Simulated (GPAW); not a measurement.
Wanted: an ASE script for a GPAW 26.7.0 run.

| Quantity | Value |
| --- | --- |
| Task | single point |
| Functional | RPBE |
| Potentials or basis | the program's PAW data sets (release 1.2.1) made for this functional |
| Cutoff | 450 eV |
| Basis | pw |
| k mesh | 10 × 10 × 1 |
| Occupations | fermi-dirac, width 0.05 eV |
| Spin | no spin polarisation |
| Maxiter | 150 |
| Dipole layer | yes |

The system is Ag3Au4, a slab with vacuum.

```
Au Ag
1.0
     2.91518    0.00000    0.00000
    -1.45759    2.52462    0.00000
     0.00000    0.00000   29.19192
Au Ag
4 3
Direct
  0.33333 0.66667 0.25692
  0.00000 0.00000 0.41897
  0.66667 0.33333 0.58103
  0.33333 0.66667 0.74308
  0.66667 0.33333 0.33795
  0.33333 0.66667 0.50000
  0.00000 0.00000 0.66205
```

The cell isn't the ideal one: the (0 0 1) slab of AgAu, cut from the database cell, not relaxed.

The input as run:

run.py

```python
import numpy as np
from ase import Atoms
from ase.dft.bandgap import bandgap
from ase.io import write
from gpaw import GPAW, PW

atoms = Atoms(['Au', 'Ag', 'Au', 'Ag', 'Au', 'Ag', 'Au'],
              cell=[[2.9151757342, 0, 0.0],
                    [-1.4575878671, 2.5246162423, 0.0],
                    [0.0, 0.0, 29.1919232349]],
              scaled_positions=[[0.3333333333, 0.6666666667, 0.2569203796],
                                [0.6666666667, 0.3333333333, 0.3379469198],
                                [0, 0, 0.4189734599],
                                [0.3333333334, 0.6666666667, 0.5],
                                [0.6666666667, 0.3333333333, 0.5810265401],
                                [0, 0, 0.6620530802],
                                [0.3333333334, 0.6666666667, 0.7430796204]],
              pbc=True)
atoms.pbc = (True, True, False)

calc = GPAW(mode=PW(450),
            xc='RPBE',
            kpts={'size': (10, 10, 1), 'gamma': True},
            occupations={'name': 'fermi-dirac', 'width': 0.05},
            nbands=81,
            convergence={'density': 1e-05, 'energy': 1e-05},
            maxiter=150,
            poissonsolver={'dipolelayer': 'xy'},
            txt='gpaw.txt')
atoms.calc = calc
energy = atoms.get_potential_energy()
forces = atoms.get_forces()
calc.write('gs.gpw')
write('result.traj', atoms)
print(f'Energy: {energy:.6f} eV')
print('Forces (eV/A):')
print(forces.round(4))
print('Fermi level:', round(calc.get_fermi_level(), 4), 'eV')
print(f'Gap: {bandgap(calc)[0]:.4f} eV, direct: {bandgap(calc, direct=True)[0]:.4f} eV')

v = calc.get_electrostatic_potential().mean(axis=(0, 1))
z = np.arange(len(v)) * atoms.cell[2, 2] / len(v)
ef = calc.get_fermi_level()
np.savetxt('planar.dat', np.c_[z, v], fmt='%.4f')
below, above = np.interp([1.5, atoms.cell[2, 2] - 1.5], z, v) - ef
print(f'Work functions: bottom {below:.4f} eV, top {above:.4f} eV')
print('Dipole moment:', *calc.get_dipole_moment().round(5), 'e A')
```

Potentials or basis: the program's PAW data sets (release 1.2.1) made for this functional, pw.

Run with:

```bash
$ OMP_NUM_THREADS=1 python run.py
```

Results of the run:

```yaml
Largest_force: 0.332 eV/Å
Band_gap_on_the_k_mesh: none (metal or under the smearing width)
Dipole_across_the_slab: 0.00 e·Å
Work_function_of_the_upper_face: 4.67 eV
Work_function_of_the_lower_face: 4.67 eV
```

It took 2 min on 1 thread of Intel(R) Xeon(R) Platinum 8375C CPU @ 2.90GHz (Ice Lake) (shared host), peak memory 0.3 GiB.
